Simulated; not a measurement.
Runs of the program on BaO. Symmetry: P6_3/mmc, No. 194, hexagonal system. The conventional cell has a = 3.819 Å, b = 3.819 Å, c = 6.654 Å, α = 90.00°, β = 90.00°, γ = 120.00°. Ba (site symmetry -6m2) has 6 O at 2.76 Å as nearest neighbours. Around O (site symmetry -3m) lie 6 Ba at 2.76 Å. The cell comes from a database or a generator and needn't be the stable form of this composition.

| screening (1/Å) | gap on the mesh (eV) | pressure (GPa) |
| --- | --- | --- |
| 0.15 | 3.96 | -2.0 |
| 0.3 | 3.55 | -1.9 |
| 0.2 | (b) | -2.0 |
| 0.1 | (a) | -2.0 |

Alike in all rows: task single point; level HSE06 form with a typed share of exact exchange; potentials or basis built-in PAW; no spin polarisation; cell as given; k mesh 4 × 4 × 2; cutoff (eV) 420; smearing fermi-dirac 0.05 eV; the mesh is coarse, so values aren't converged.

Question: Fill in the values left out.

Answer: (a) 4.14; (b) 3.81.

Caveats: all runs use coarse meshes; spin-orbit coupling is left out, which moves the levels of the heavy elements; the PAW data sets come from PBE, with cores solved anew for the run's functional, which leaves a small shift of forces and pressure; the thresholds are loose for stress.

A k mesh can miss the band edges, and the runs leave out spin-orbit coupling on Ba.

Cost: 4 timed runs behind this (inputs of 4 atoms) took 13 s of wall time each, on 2 threads of Arm Neoverse V1. Launch command: `dft run input.yaml --threads 2 --pin off --max-ram 5632MiB --backend cpu --events-out ev --progress --plain --runs-dir out`. The hosts were shared, so the times are rough. The program was a development build.
